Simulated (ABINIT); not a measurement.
Crystal: ScGa3.

```
Ga Sc
1.0
     4.09500    0.00000    0.00000
     0.00000    4.09500    0.00000
     0.00000    0.00000    4.09500
Ga Sc
3 1
Cartesian
  2.0475 2.0475 0.0000
  2.0475 0.0000 2.0475
  0.0000 2.0475 2.0475
  0.0000 0.0000 0.0000
```

Base run:

```yaml
Program: ABINIT 10.8.3 (patched build)
Functional: LDA-PZ
Potentials_or_basis: JTH PAW LDA v2.0
Cutoff: 463 eV
k_mesh: 7 × 7 × 7
Occupations: fermi-dirac, width 0.05 eV
Spin: no spin polarisation
```

Its results: band gap on the k mesh none (metal or under the smearing width); pressure -5.6 GPa.

**Question.** After a change of settings the same cell gave: band gap on the k mesh none (metal or under the smearing width); pressure -6.6 GPa. Which change was it?
A. functional from LDA-PZ to PBEsol; potentials or basis from JTH PAW LDA v2.0 to JTH PAW PBE v2.0
B. functional from LDA-PZ to revPBE; potentials or basis from JTH PAW LDA v2.0 to JTH PAW PBE v2.0
C. functional from LDA-PZ to LDA; k mesh from 7 × 7 × 7 to 3 × 3 × 3

**Answer.** C.

Caveats: some runs use coarse meshes.

Wall times with 4 atoms in the input: LDA single point, 9.8 s; PBEsol band structure, 94 s; LDA-PZ band structure, 1.8 min; revPBE band structure, 2.3 min. They ran on one thread of Intel Xeon Platinum 8488C (Sapphire Rapids). The times give a sense of scale, and aren't a controlled comparison. The hosts were shared, so the times are rough.
